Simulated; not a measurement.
Starting structure, SiF put at a hollow W-W-C site (WC, P-6m2 (No. 187), (1 1 0) face):

```yaml
crystal:
  lattice:
    - [5.69415, 0.00000, 0.00000]
    - [0.00000, 5.06066, 0.00000]
    - [0.00000, 0.00000, 26.39354]
  atoms:
    - { symbol: W, position: [0.00000, 0.50000, 0.32205] }
    - { symbol: W, position: [0.50000, 0.50000, 0.32205] }
    - { symbol: C, position: [0.25000, 0.83333, 0.32205] }
    - { symbol: C, position: [0.75000, 0.83333, 0.32205] }
    - { symbol: W, position: [0.00000, 0.00000, 0.37740] }
    - { symbol: W, position: [0.50000, 0.00000, 0.37740] }
    - { symbol: C, position: [0.25000, 0.33333, 0.37740] }
    - { symbol: C, position: [0.75000, 0.33333, 0.37740] }
    - { symbol: W, position: [0.00000, 0.50060, 0.43171] }
    - { symbol: W, position: [0.50000, 0.50060, 0.43171] }
    - { symbol: C, position: [0.25000, 0.83426, 0.43194] }
    - { symbol: C, position: [0.75000, 0.83426, 0.43194] }
    - { symbol: W, position: [0.00000, 0.00008, 0.48762] }
    - { symbol: W, position: [0.50000, 0.00008, 0.48762] }
    - { symbol: C, position: [0.25000, 0.33020, 0.48764] }
    - { symbol: C, position: [0.75000, 0.33020, 0.48764] }
    - { symbol: W, position: [0.00000, 0.51833, 0.53841] }
    - { symbol: W, position: [0.50000, 0.51833, 0.53841] }
    - { symbol: C, position: [0.25000, 0.80746, 0.53663] }
    - { symbol: C, position: [0.75000, 0.80746, 0.53663] }
    - { symbol: Si, position: [0.75000, 0.28137, 0.61419] }
    - { symbol: F, position: [0.67525, 0.33321, 0.67292] }
```

Theory: DFT PBE, scalar-relativistic, plane waves, PAW. Settings: cutoff 420 eV, Γ-centred mesh 5×6×1 on the computed 22-atom cell, Gaussian smearing of 0.10 eV; no spin polarisation. A dipole correction removes the field between periodic images along c.

Atoms 1, 2, 3, 4, 5, 6, 7, 8 (counted from 1) are held. The cell is fixed. Force threshold 0.03 eV/Å.

(1) Where does it end?

The end is the local minimum or symmetric point that this start leads to. The slab is only 5.8 Å thick, so the energy isn't converged with thickness.

Spin–orbit coupling is left out, which can shift energies with elements as heavy as these. Spin polarisation was left out, and a magnetic state may lie lower.

## Answers

(1) The energy falls by 2.214 eV in 14 steps, to:

```yaml
crystal:
  lattice:
    - [5.69415, 0.00000, 0.00000]
    - [0.00000, 5.06066, 0.00000]
    - [0.00000, 0.00000, 26.39354]
  atoms:
    - { symbol: W, position: [0.00000, 0.50000, 0.32205] }
    - { symbol: W, position: [0.50000, 0.50000, 0.32205] }
    - { symbol: C, position: [0.25000, 0.83333, 0.32205] }
    - { symbol: C, position: [0.75000, 0.83333, 0.32205] }
    - { symbol: W, position: [0.00000, 0.00000, 0.37740] }
    - { symbol: W, position: [0.50000, 0.00000, 0.37740] }
    - { symbol: C, position: [0.25000, 0.33333, 0.37740] }
    - { symbol: C, position: [0.75000, 0.33333, 0.37740] }
    - { symbol: W, position: [0.99977, 0.49977, 0.43189] }
    - { symbol: W, position: [0.50022, 0.49978, 0.43189] }
    - { symbol: C, position: [0.25000, 0.83490, 0.43230] }
    - { symbol: C, position: [0.75000, 0.83410, 0.43251] }
    - { symbol: W, position: [0.00215, 0.99971, 0.48841] }
    - { symbol: W, position: [0.49784, 0.99971, 0.48840] }
    - { symbol: C, position: [0.24999, 0.33046, 0.48680] }
    - { symbol: C, position: [0.75000, 0.33010, 0.48613] }
    - { symbol: W, position: [0.00309, 0.50692, 0.53885] }
    - { symbol: W, position: [0.49690, 0.50693, 0.53884] }
    - { symbol: C, position: [0.24999, 0.80318, 0.53758] }
    - { symbol: C, position: [0.74999, 0.81025, 0.54038] }
    - { symbol: Si, position: [0.74998, 0.12480, 0.57884] }
    - { symbol: F, position: [0.75011, 0.05120, 0.63843] }
```

Cost: 1 run of about 15 core-minutes, on AMD EPYC 9R45 (Zen 5) (shared hosts).